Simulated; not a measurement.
# MnPt3 (Pm-3m): further runs

The runs below take MnPt3 through projected density of states, with LDA, PBEsol, r2SCAN.

Everything below comes from runs of the program. Logs are shortened: lines on timing, memory, paths and dates and some standing lists are left out, and cuts for length are marked.

## Step 1: The crystal as given

Symmetry: Pm-3m, No. 221, cubic system. Conventional cell: a = 3.900 Å, b = 3.900 Å, c = 3.900 Å, α = 90.00°, β = 90.00°, γ = 90.00°. Pt (site symmetry 4/mmm) is surrounded by 8 Pt at 2.76 Å and 4 Mn at 2.76 Å. Mn (site symmetry m-3m) is surrounded by 12 Pt at 2.76 Å.

## Step 2: Projected density of states, LDA, collinear spin, ferromagnetic start

input.yaml reads:

```yaml
crystal:
  lattice:
    - [3.9, 0.0, 0.0]
    - [0.0, 3.9, 0.0]
    - [0.0, 0.0, 3.9]
  atoms:
    - { symbol: Pt, position: [0.5, 0.5, 0.0] }
    - { symbol: Pt, position: [0.5, 0.0, 0.5] }
    - { symbol: Pt, position: [0.0, 0.5, 0.5] }
    - { symbol: Mn, position: [0.0, 0.0, 0.0], spin: 4.0 }
hamiltonian:
  xc: lda
  pseudopotentials: { kind: paw }
magnetization:
  spin_polarized: true
kpoints:
  mp_grid: { grid: [4, 4, 4] }
scf:
  occupations: { method: fermi_dirac, width: 0.05 }
  n_extra_bands: 10
output:
  forces: true
  stress: true
  eigenvalues: true
  dos: { projected: true, de: 0.05, nscf_kmesh: { grid: [6, 6, 6] } }
```

Potentials or basis: built-in PAW.

Command:

```
$ dft run input.yaml --threads 2 --pin off --max-ram 5632MiB --backend cpu --events-out ev --progress --plain --runs-dir out
```

What it wrote:

```text
Warning: RAYON_NUM_THREADS=2 ignored (pool sized by the plan → 2); use --threads N
scf.n_extra_bands = 10 over 35 filled bands (N_el = 69.0): the run solves 45 bands
Engine: dft, x86_64-unknown-linux-gnu
Pseudopotentials: kind: paw
Pseudopotential: Pt, paw, valence charge 18, recommended cutoff 420 eV (normal), Pt.paw
Pseudopotential: Mn, paw, valence charge 15, recommended cutoff 420 eV (normal), Mn.paw
Functional definition: SPW92
  exchange = slater_x
  correlation = pw_c
Crystal: 4 atoms, lattice volume = 59.319 Å³
Basis set: ecut = 420 eV, 1189 PW (Γ)
Bands: 45, of which v1, the nominal top of the filled ones, is band 35 counted from 1 (34 counted from 0)
Symmetry: 48 space group operations
Space group: Pm-3m (ITA 221), of the structure as read, at distance tolerance 3.9e-5 Å
Magnetic group: BNS 221.92 (UNI 1594), of the structure as read, at distance tolerance 3.9e-5 Å
k-points: 10 of 64
Non-local potential: Pt, projectors of the file, l = 0: 3, l = 1: 2, l = 2: 2, l = 3: 1
Non-local potential: Mn, projectors of the file, l = 0: 3, l = 1: 2, l = 2: 3, l = 3: 1
PAW form: soft (Blöchl's): semilocal exchange-correlation on the pseudo side does not see the compensation charge
PAW frozen core: Pt, regenerated for the run's functional, and the local potential with it (the file was generated under x = pbe(κ = 0.804, μ = 0.2195149727645171), c = pbe(β = 0.06672455060314922))
PAW frozen core: Mn, regenerated for the run's functional, and the local potential with it (the file was generated under x = pbe(κ = 0.804, μ = 0.2195149727645171), c = pbe(β = 0.06672455060314922))
PAW one-centre angular grid: Pt, 590 points (default); XC on 64 Gauss nodes
PAW one-centre angular grid: Mn, 590 points (default); XC on 64 Gauss nodes
Initial density: superposition of atomic densities (chi_scale 0.1, normalization cell, long waves kept (reshape's long-wave potential 0.00 eV rms))
Starting moments: Σ|m| = 4 μB on 1 of 4 sites
Initial wavefunctions: pseudopotential atomic-orbital guess
Functional: x = slater, c = lda
SCF iter   1: F=—  HF=-40580.153519 eV  |F-HF|=—  |Δ(HF+E_count)|=         —  Δρ=1.11e-1 (↑7.94e-2 ↓1.11e-1)  dr2=3.17e1  dr2_m=1.66e-1  M=4.167 μB ∫|m|=4.183 μB  β_m=0.30  ethr=3.10e-3  ⟨swp⟩=5.9  Hψ=2991  notcnv=0
Mixer restart at iter 1: flushing history
preconditioner: auto → Kerker (q_TF=auto, 2.798 Å⁻¹)  [metal: Δε(μ)=0.064 eV  Ē_g=8.817 eV  σ=0.050 eV  W_gap=0.30  n_scr=26 (ndim 8)  ℏωp=29.3 eV  f_vac=0.000  D(μ)=3.44/eV (n_scr^D=32)]
spin=Collinear: Kerker preconditioning applied to the charge; magnetization (m = ρ↑ − ρ↓) channel mixes plain (no charge-response kernel on spin).
SCF iter   2: F=—  HF=-40578.639856 eV  |F-HF|=—  |Δ(HF+E_count)|=    1.51e0  Δρ=5.68e-2 (↑3.83e-2 ↓5.68e-2)  dr2=8.76e0  dr2_m=6.10e-2  M=4.391 μB ∫|m|=4.432 μB  β_m=0.43  ethr=3.10e-3  ⟨swp⟩=2.9  Hψ=1734  notcnv=0  defer=41
preconditioner: auto → Resta (q_TF=auto, 2.798 Å⁻¹)  ε∞=11.6  [insulator: Δε(μ)=0.252 eV  Ē_g=9.007 eV  σ=0.050 eV  W_gap=0.79  n_scr=26 (ndim 8)  ℏωp=29.3 eV  f_vac=0.000  D(μ)=1.67/eV (n_scr^D=6)  ε∞_Penn≈11.6]
spin=Collinear: Resta preconditioning applied to the charge; magnetization (m = ρ↑ − ρ↓) channel mixes plain (no charge-response kernel on spin).
SCF iter   3: F=—  HF=-40577.190458 eV  |F-HF|=—  |Δ(HF+E_count)|=    1.45e0  Δρ=1.50e-2 (↑1.22e-2 ↓1.50e-2)  dr2=7.96e-1  dr2_m=7.36e-3  M=4.394 μB ∫|m|=4.472 μB  β_m=0.50  ethr=3.10e-3  ⟨swp⟩=2.5  Hψ=1568  notcnv=0  defer=41
SCF iter   4: F=—  HF=-40577.024793 eV  |F-HF|=—  |Δ(HF+E_count)|=   1.66e-1  Δρ=1.33e-2 (↑1.33e-2 ↓7.67e-3)  dr2=1.40e-1  dr2_m=9.53e-3  M=4.294 μB ∫|m|=4.372 μB  β_m=0.67  ethr=1.15e-3  ⟨swp⟩=2.1  Hψ=1263  notcnv=0  defer=45
SCF iter   5: F=—  HF=-40577.093143 eV  |F-HF|=—  |Δ(HF+E_count)|=   6.83e-2  Δρ=6.16e-3 (↑2.05e-3 ↓6.16e-3)  dr2=2.98e-2  dr2_m=3.03e-3  M=4.261 μB ∫|m|=4.353 μB  β_m=0.68  ethr=2.03e-4  ⟨swp⟩=2.4  Hψ=1542  notcnv=0  defer=52
SCF iter   6: F=—  HF=-40577.105343 eV  |F-HF|=—  |Δ(HF+E_count)|=   1.22e-2  Δρ=4.10e-3 (↑5.62e-4 ↓4.10e-3)  dr2=1.10e-2  dr2_m=2.59e-3  M=4.255 μB ∫|m|=4.351 μB  β_m=0.84  ethr=4.32e-5  ⟨swp⟩=2.0  Hψ=1152  notcnv=0  defer=52
SCF iter   7: F=—  HF=-40577.106417 eV  |F-HF|=—  |Δ(HF+E_count)|=   1.07e-3  Δρ=1.30e-3 (↑1.30e-3 ↓6.75e-4)  dr2=2.80e-4  dr2_m=4.85e-4  M=4.269 μB ∫|m|=4.368 μB  β_m=0.92  ethr=1.59e-5  ⟨swp⟩=2.0  Hψ=1179  notcnv=0  defer=52
SCF iter   8: F=—  HF=-40577.106386 eV  |F-HF|=—  |Δ(HF+E_count)|=   3.11e-5  Δρ=2.31e-4 (↑2.31e-4 ↓1.75e-4)  dr2=1.61e-5  dr2_m=1.80e-5  M=4.269 μB ∫|m|=4.368 μB  β_m=0.96  ethr=4.06e-7  ⟨swp⟩=2.0  Hψ=1229  notcnv=0  defer=52
SCF iter   9: F=—  HF=-40577.106382 eV  |F-HF|=—  |Δ(HF+E_count)|=   4.44e-6  Δρ=7.71e-5 (↑7.71e-5 ↓3.70e-5)  dr2=7.97e-6  dr2_m=4.59e-7  M=4.267 μB ∫|m|=4.367 μB  β_m=0.98  ethr=2.33e-8  ⟨swp⟩=2.3  Hψ=1316  notcnv=0  defer=52
SCF iter  10: F=—  HF=-40577.106382 eV  |F-HF|=—  |Δ(HF+E_count)|=   1.86e-7  Δρ=1.90e-5 (↑1.90e-5 ↓1.11e-5)  dr2=5.54e-7  dr2_m=2.36e-8  M=4.267 μB ∫|m|=4.367 μB  β_m=0.99  ethr=1.16e-8  ⟨swp⟩=1.5  Hψ=965  notcnv=0  defer=52
SCF iter  11: F=—  HF=-40577.106382 eV  |F-HF|=—  |Δ(HF+E_count)|=   5.47e-8  Δρ=1.16e-5 (↑1.16e-5 ↓2.55e-6)  dr2=1.11e-7  dr2_m=1.48e-8  M=4.267 μB ∫|m|=4.367 μB  β_m=0.85  ethr=8.03e-10  ⟨swp⟩=1.8  Hψ=1003  notcnv=0  defer=52
SCF iter  12: F=—  HF=-40577.106382 eV  |F-HF|=—  |Δ(HF+E_count)|=   4.86e-9  Δρ=1.29e-6 (↑1.29e-6 ↓6.53e-7)  dr2=3.12e-9  dr2_m=9.57e-11  M=4.267 μB ∫|m|=4.367 μB  β_m=0.89  ethr=1.61e-10  ⟨swp⟩=1.6  Hψ=968  notcnv=0  defer=52
SCF iter  13: F=-40577.106382 eV  HF=-40577.106382 eV  |F-HF|=6.02e-9  |Δ(HF+E_count)|=  5.60e-10  Δρ=2.01e-6 (↑2.01e-6 ↓1.01e-6)  dr2=6.43e-9  dr2_m=2.34e-10  M=4.267 μB ∫|m|=4.367 μB  ethr=4.52e-12  ⟨swp⟩=7.2  Hψ=2985  notcnv=0
SCF 1 converged in 13 iterations: F = -40577.106382 eV  dr2 = 6.43e-9
NSCF: frozen V_eff on 20 k-points
SCF converged after 13 iterations
Magnetization: 4.2673 μB (36.6337 up, 32.3663 down)
Absolute magnetization: 4.3682 μB (∫|ρ↑−ρ↓|, with the PAW one-centre terms)
Spin contamination: 0.1387 ħ² per cell (⟨S²⟩ above its minimum at these occupations)
Per-site moments (μB) at R_I (Å): [(0.19930020785810432, 1.1375580342338585), (0.19930020785810476, 1.1375580342338585), (0.19930020785810526, 1.1375580342338585), (3.6019078891446705, 1.1375580342338585)]
Free energy (F): -40577.106382 eV
Harris-Foulkes:  -40577.106382 eV  (|F-HF|=6.02e-9)
Internal energy: -40577.060151 eV  (E = F + TS)
E sigma→0 (E₀):  -40577.083266 eV
Entropy (-TS):   -0.046231 eV (-11.558 meV/atom)
Fermi energy:    20.878078 eV
--- Per-component energies (eV) ---
  E_band       = -655.901314
  E_kinetic    = 2215.055073
  E_local      = -6278.135065  (includes V_loc(G=0)·N_el)
  E_nonlocal   = 868.823989
  E_hartree    = 2388.754404
  E_xc         = -893.694564
  E_vxc        = -1053.021838  (∫ρ·V_xc dr)
  E_paw        = -28777.085397  (= ΣΔE_a)
  E_vpaw       = -1186.131149  (= ΣTr[D̂ρ^β])
  E_aug_tail   = 0.000483  (compensation charges beyond the density's cutoff)
  E_ewald      = -10102.554636
  E_core_change = 1.775561  (= ΣΔE_core)
  E_smearing   = -0.046231  (= −TS)
  E_closure    = -0.000000  (closes the sum)
  Σ components = -40577.106382   (vs F -40577.106382, Δ=0.00e0)
--- Forces (eV/Å), atoms counted from 1 ---
  atom   1  Pt    -0.00000000    -0.00000000     0.00000000
  atom   2  Pt     0.00000000    -0.00000000     0.00000000
  atom   3  Pt     0.00000000     0.00000000     0.00000000
  atom   4  Mn     0.00000000     0.00000000     0.00000000
  max |Σ_I F_I| component: 7.78e-29 eV/Å
--- Stress (GPa, compression-positive) ---
      -11.646802       0.000000       0.000000
        0.000000     -11.646802       0.000000
        0.000000       0.000000     -11.646802
  P = ⅓ Tr σ = -11.6468 GPa (-116.468 kbar)
--- Band table (eV; the first three rows and the last of 20) ---
  k-point 0 ↑: bands = ["-77.6237", "-77.5880", "-77.5880", "-59.1717", "-31.9044", "-31.9044", "-31.9044", "-31.6796", "-31.6796", "-31.6796", "-31.5674", "-31.5674", "-31.5674", "-28.2592", "-28.2592", "-28.2592", "11.2422", "14.0812", "14.6730", "14.6730", "14.8670", "14.8670", "14.8670", "17.7082", "17.7082", "17.7082", "19.4877", "19.4877", "20.7063", "20.7063", "20.9090", "20.9090", "20.9090", "21.1235", "21.5870", "21.5870", "21.5870", "22.7966", "22.7966", "22.7966", "29.3445", "29.3445", "31.1995", "32.0584", "32.0584"]
  k-point 1 ↑: bands = ["-77.6191", "-77.5925", "-77.5879", "-59.1717", "-31.8776", "-31.8776", "-31.8567", "-31.6884", "-31.6884", "-31.6813", "-31.6183", "-31.5851", "-31.5851", "-28.2627", "-28.2604", "-28.2604", "12.0283", "14.5446", "14.8708", "15.1476", "15.2845", "15.3415", "15.3415", "17.2863", "18.0085", "18.0085", "19.0195", "19.0793", "19.0793", "19.6553", "20.0377", "20.1607", "20.2166", "20.4418", "20.4418", "20.6449", "20.9037", "21.5888", "25.4955", "25.4955", "28.9115", "29.1602", "31.5472", "31.5472", "32.0018"]
  k-point 2 ↑: bands = ["-77.6118", "-77.5999", "-77.5879", "-59.1717", "-31.8425", "-31.8425", "-31.7445", "-31.7336", "-31.7068", "-31.7068", "-31.6830", "-31.6018", "-31.6018", "-28.2662", "-28.2617", "-28.2617", "13.5322", "14.4363", "15.3358", "15.6008", "16.2141", "16.4607", "16.4607", "16.6965", "17.0737", "17.0737", "18.0683", "18.3748", "18.9545", "18.9545", "19.1180", "19.2250", "19.2250", "19.3431", "19.9810", "20.2619", "20.8995", "21.5905", "28.5071", "28.5923", "28.5923", "28.5991", "29.1460", "29.1460", "31.4262"]
  k-point 9 ↓: bands = ["-77.4810", "-77.4810", "-77.4810", "-55.3779", "-31.8862", "-31.7172", "-31.7172", "-31.7172", "-31.4566", "-31.4566", "-31.4270", "-31.4270", "-31.4270", "-24.5754", "-24.5754", "-24.5754", "14.4083", "14.4083", "14.4083", "14.5833", "17.2769", "17.2769", "17.2769", "18.2870", "18.2870", "18.2870", "19.0054", "19.0054", "20.7300", "20.7981", "20.7981", "20.7981", "21.2869", "21.2869", "21.2869", "22.8315", "22.8315", "22.8315", "23.1461", "23.1461", "26.9153", "26.9153", "26.9153", "29.1912", "35.9691"]
```

Wall time 10 s (2 threads of Intel Xeon at 2.50GHz (Skylake/Cascade Lake), shared host); peak memory 0.38 GiB.

What came out:

| Property | Result |
| --- | --- |
| Free energy | -40577.1064 eV |
| Pressure | -11.6 GPa |
| Band gap on the k mesh | none (metal or under the smearing width) |
| Net moment | 4.27 μB per cell |
| Absolute moment | 4.37 μB per cell |
| Site moments | Pt +0.20; Mn +3.60 μB |
| Density of states at the Fermi level | 4.26 states/eV per cell |

Levels at points of the mesh, in eV from the Fermi level:
Spin up:
```tsv
k point	band 34	band 35	band 36	band 37	band 38	band 39
(0.00, 0.00, 0.00)	0.25	0.71	0.71	0.71	1.92	1.92
(0.00, 0.00, -0.50)	-1.53	-0.90	-0.62	0.02	0.71	7.63
(0.00, -0.50, -0.50)	-1.40	-1.40	-1.40	0.94	1.75	2.10
(-0.50, -0.50, -0.50)	-0.21	-0.17	-0.17	-0.16	0.26	0.26
```
Spin down:
```csv
k point,band 28,band 29,band 30,band 31,band 32,band 33,band 34,band 35,band 36,band 37
"(0.00, 0.00, 0.00)",-0.76,0.39,0.87,0.87,0.87,2.15,2.15,2.19,2.19,2.19
"(0.00, 0.00, -0.50)",-2.29,-1.78,-1.78,-1.64,-0.49,0.87,0.90,0.90,1.40,1.69
"(0.00, -0.50, -0.50)",-2.26,-2.24,-2.24,-1.44,-1.28,-1.10,1.21,1.21,1.42,2.27
"(-0.50, -0.50, -0.50)",-1.87,-0.15,-0.08,-0.08,-0.08,0.41,0.41,0.41,1.95,1.95
```

States per cell in windows of 1 eV (zero at the Fermi level; states under -8 eV left out):
| from (eV) | up | down | Pt 5d up | Pt 5d down | Mn 3d up | Mn 3d down | Pt 6s up | Pt 6s down |
| --- | --- | --- | --- | --- | --- | --- | --- | --- |
| -8.0 | 0.42 | 0.38 | 0.08 | 0.07 | 0.01 | 0.00 | 0.29 | 0.27 |
| -7.0 | 1.35 | 0.78 | 0.78 | 0.44 | 0.08 | 0.02 | 0.36 | 0.28 |
| -6.0 | 2.90 | 3.06 | 2.34 | 2.47 | 0.25 | 0.11 | 0.20 | 0.33 |
| -5.0 | 2.45 | 2.22 | 2.05 | 2.00 | 0.26 | 0.07 | 0.08 | 0.08 |
| -4.0 | 3.57 | 2.77 | 2.63 | 2.45 | 0.69 | 0.10 | 0.14 | 0.13 |
| -3.0 | 3.16 | 2.76 | 1.86 | 2.35 | 1.07 | 0.22 | 0.09 | 0.12 |
| -2.0 | 3.09 | 2.62 | 1.71 | 2.24 | 1.24 | 0.18 | 0.06 | 0.09 |
| -1.0 | 3.22 | 1.63 | 2.05 | 1.09 | 1.08 | 0.25 | 0.04 | 0.07 |
| 0.0 | 1.28 | 0.64 | 0.81 | 0.52 | 0.18 | 0.07 | 0.15 | 0.02 |
| 1.0 | 0.40 | 4.06 | 0.14 | 0.84 | 0.05 | 2.86 | 0.07 | 0.18 |
| 2.0 | 0.59 | 0.95 | 0.17 | 0.20 | 0.02 | 0.53 | 0.19 | 0.13 |
| 3.0 | 0.55 | 0.70 | 0.10 | 0.08 | 0.01 | 0.26 | 0.17 | 0.13 |
| 4.0 | 0.48 | 0.64 | 0.05 | 0.06 | 0.01 | 0.13 | 0.13 | 0.16 |
| 5.0 | 0.44 | 0.44 | 0.04 | 0.03 | 0.01 | 0.05 | 0.16 | 0.11 |
| 6.0 | 0.59 | 0.56 | 0.04 | 0.03 | 0.01 | 0.04 | 0.19 | 0.20 |
| 7.0 | 0.70 | 0.66 | 0.03 | 0.03 | 0.01 | 0.03 | 0.18 | 0.17 |

Caveat: the k mesh is coarse (spacing up to 0.40 Å⁻¹), so the values aren't converged; the PAW data sets come from PBE, with cores solved anew for the run's functional, which leaves a small shift of forces and pressure. The run has no spin-orbit coupling, so splittings on Pt are missing.

## Step 3: Projected density of states, PBEsol, collinear spin, ferromagnetic start

input.yaml: that of step 2 with these lines changed.

```diff
@@ -11,3 +11,3 @@
 hamiltonian:
-  xc: lda
+  xc: pbesol
   pseudopotentials: { kind: paw }
@@ -25 +25,5 @@
   dos: { projected: true, de: 0.05, nscf_kmesh: { grid: [6, 6, 6] } }
+  write_density: true
+  write_potential: true
+  elf: true
+  volumetric_format: npy
```

Potentials or basis: built-in PAW.

Command:

```
$ dft run input.yaml --threads 2 --pin off --max-ram 5632MiB --backend cpu --events-out ev --progress --plain --runs-dir out
```

It took 10 s on 2 threads of Intel Xeon at 2.50GHz (Skylake/Cascade Lake), shared host; peak memory 0.4 GiB.

Results (log left out):

```
Free energy                          : -41021.4224 eV
Pressure                             : -5.7 GPa
Band gap on the k mesh               : none (metal or under the smearing width)
Net moment                           : 4.36 μB per cell
Absolute moment                      : 4.52 μB per cell
Site moments                         : Pt +0.21; Mn +3.70 μB
Density of states at the Fermi level : 4.30 states/eV per cell
```

Levels at points of the mesh, in eV from the Fermi level:
Spin up:
```csv
k point,band 34,band 35,band 36,band 37,band 38,band 39,band 40,band 41
"(0.00, 0.00, 0.00)",0.26,0.71,0.71,0.71,1.91,1.91,1.91,8.53
"(0.00, 0.00, -0.50)",-1.59,-0.94,-0.61,-0.01,0.72,7.72,7.72,7.72
"(0.00, -0.50, -0.50)",-1.44,-1.44,-1.38,0.92,1.73,2.11,2.11,10.74
"(-0.50, -0.50, -0.50)",-0.24,-0.20,-0.20,-0.18,0.27,0.27,0.27,5.46
```
Spin down:
| k point | band 28 | band 29 | band 30 | band 31 | band 32 | band 33 | band 34 | band 35 | band 36 | band 37 |
| --- | --- | --- | --- | --- | --- | --- | --- | --- | --- | --- |
| (0.00, 0.00, 0.00) | -0.73 | 0.42 | 0.91 | 0.91 | 0.91 | 2.15 | 2.15 | 2.15 | 2.37 | 2.37 |
| (0.00, 0.00, -0.50) | -2.28 | -1.75 | -1.75 | -1.62 | -0.47 | 0.92 | 1.09 | 1.09 | 1.64 | 1.91 |
| (0.00, -0.50, -0.50) | -2.24 | -2.23 | -2.23 | -1.40 | -1.26 | -1.02 | 1.41 | 1.41 | 1.68 | 2.31 |
| (-0.50, -0.50, -0.50) | -1.82 | -0.20 | -0.14 | -0.14 | -0.14 | 0.45 | 0.45 | 0.45 | 2.12 | 2.12 |

States per cell in windows of 0.5 eV (zero at the Fermi level; states under -8 eV left out):
```tsv
from (eV)	up	down	Pt 5d up	Pt 5d down	Mn 3d up	Mn 3d down	Pt 6s up	Pt 6s down
-8.0	0.18	0.16	0.02	0.02	0.00	0.00	0.13	0.12
-7.5	0.25	0.23	0.06	0.05	0.01	0.00	0.16	0.16
-7.0	0.40	0.32	0.21	0.14	0.02	0.01	0.15	0.16
-6.5	1.05	0.52	0.65	0.34	0.07	0.01	0.21	0.13
-6.0	1.57	1.51	1.24	1.12	0.14	0.05	0.14	0.23
-5.5	1.29	1.53	1.09	1.35	0.12	0.05	0.05	0.09
-5.0	1.19	1.05	1.00	0.96	0.12	0.03	0.03	0.03
-4.5	1.31	1.17	1.07	1.05	0.16	0.04	0.05	0.05
-4.0	1.58	1.36	1.24	1.23	0.22	0.04	0.07	0.05
-3.5	2.04	1.39	1.37	1.20	0.54	0.05	0.07	0.08
-3.0	1.37	1.25	0.78	1.09	0.49	0.08	0.05	0.06
-2.5	1.80	1.50	1.05	1.28	0.63	0.12	0.04	0.06
-2.0	1.63	1.70	0.90	1.48	0.64	0.11	0.04	0.05
-1.5	1.42	0.89	0.82	0.75	0.55	0.05	0.03	0.03
-1.0	1.75	1.06	1.14	0.65	0.57	0.18	0.02	0.05
-0.5	1.42	0.55	0.94	0.43	0.43	0.06	0.03	0.02
0.0	0.86	0.54	0.59	0.46	0.11	0.03	0.09	0.02
0.5	0.35	0.08	0.16	0.06	0.05	0.01	0.06	0.00
1.0	0.25	1.69	0.09	0.30	0.03	1.23	0.04	0.05
1.5	0.14	2.15	0.04	0.47	0.01	1.46	0.03	0.13
2.0	0.27	0.93	0.09	0.19	0.01	0.60	0.08	0.09
2.5	0.32	0.25	0.08	0.04	0.01	0.13	0.11	0.04
3.0	0.26	0.27	0.06	0.03	0.01	0.13	0.08	0.03
3.5	0.28	0.41	0.05	0.04	0.01	0.16	0.08	0.08
4.0	0.27	0.34	0.03	0.03	0.01	0.09	0.07	0.08
4.5	0.21	0.32	0.02	0.03	0.00	0.06	0.06	0.08
5.0	0.16	0.27	0.01	0.02	0.00	0.04	0.05	0.06
5.5	0.28	0.17	0.02	0.01	0.00	0.02	0.11	0.04
6.0	0.28	0.25	0.02	0.02	0.00	0.02	0.10	0.09
6.5	0.31	0.32	0.02	0.02	0.00	0.02	0.09	0.11
7.0	0.34	0.32	0.01	0.01	0.00	0.02	0.09	0.09
7.5	0.36	0.34	0.01	0.01	0.00	0.01	0.09	0.09
```

Caveat: the k mesh is coarse (spacing up to 0.40 Å⁻¹), so the values aren't converged; the PAW data sets come from PBE, with cores solved anew for the run's functional, which leaves a small shift of forces and pressure. Spin-orbit coupling is left out, which matters for the levels of Pt.

(Part 1 of 2 ends here.)
